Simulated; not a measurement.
## NbPd3: frozen-core PAW against all-electron methods

```
Nb Pd
1.0
    -1.91565    1.91565    3.98000
     1.91565   -1.91565    3.98000
     1.91565    1.91565   -3.98000
Nb Pd
1 3
Direct
  0.00000 0.00000 0.00000
  0.75000 0.25000 0.50000
  0.25000 0.75000 0.50000
  0.50000 0.50000 0.00000
```

Atom numbers follow the list: Nb1, Pd2, Pd3, Pd4.

The conventional cell has a = 3.831 Å, b = 3.831 Å, c = 7.960 Å, α = 90.00°, β = 90.00°, γ = 90.00°. Nb (atom 1) is surrounded by 12 Pd at 2.71 to 2.76 Å. Pd (atom 2) is surrounded by 8 Pd at 2.71 to 2.76 Å and 4 Nb at 2.76 Å. Pd (atom 4) is surrounded by 4 Nb at 2.71 Å and 8 Pd at 2.76 Å.

The geometry is COD entry 1522416, unchecked; take it as a test cell. The listed cell was then made from it by scaling, straining or moving an atom.

Spin polarisation is left out, and whether a magnetic state lies lower isn't shown here.

Methods: DFT, LDA, PAW with the program's default frozen-core files, scalar-relativistic; DFT, LDA, all-electron PAW with datasets made for the crystal, scalar-relativistic; DFT, LDA, all-electron LAPW, scalar-relativistic.

For PAW: a Γ-centred 15×15×15 k mesh, Fermi–Dirac smearing of 0.03 eV, cutoff 420 eV, no spin polarisation; the PAW files were made with PBE, and the program remakes their frozen cores for this functional. The crystal-made all-electron datasets (AE datasets) take a cutoff of 280 eV at this cell. LAPW targets a basis error of 0.5 meV/atom. The runs share mesh, smearing and spin set-up. Plane-wave (PAW) pressures include the program's estimate of the Pulay term.

Stress and pressure are positive in compression.

The change that made this cell: equal xx and yy strain of -1 %.

No spin–orbit coupling: at heavy atoms the gradients can be off by tens of per cent for that reason.

In a metal, gradients converge slowly with the k mesh: the values move by tens of per cent from one mesh to another, at times in sign, so only the comparison on one mesh counts.

```
                                               quantity     PAW  AE datasets   LAPW
                                         pressure (GPa)    0.34         0.36   0.36
                                        stress xx (GPa)    1.01         1.02   1.03
                                        stress zz (GPa)   -1.00        -0.98  -0.98
largest principal field gradient Vzz at Nb1 (10²¹ V/m²)   -2.27        -2.32      –
largest principal field gradient Vzz at Pd2 (10²¹ V/m²)    2.02         1.99      –
largest principal field gradient Vzz at Pd4 (10²¹ V/m²)  -11.90       -11.94      –
```

PAW's pressure differs from the LAPW value by -0.02 GPa. Datasets made for the crystal and LAPW share parts of one code, so their agreement isn't an independent check.

Timing: 3 timed runs behind this (inputs of 4 atoms) took 28 s to 7.6 min of wall time each, on one thread of Arm Neoverse V2. Launch command: `dft run input.yaml --threads 1 --pin off --max-ram 4096MiB --backend cpu --events-out ev --progress --plain --runs-dir out`. The hosts were shared, and the program was a development build.
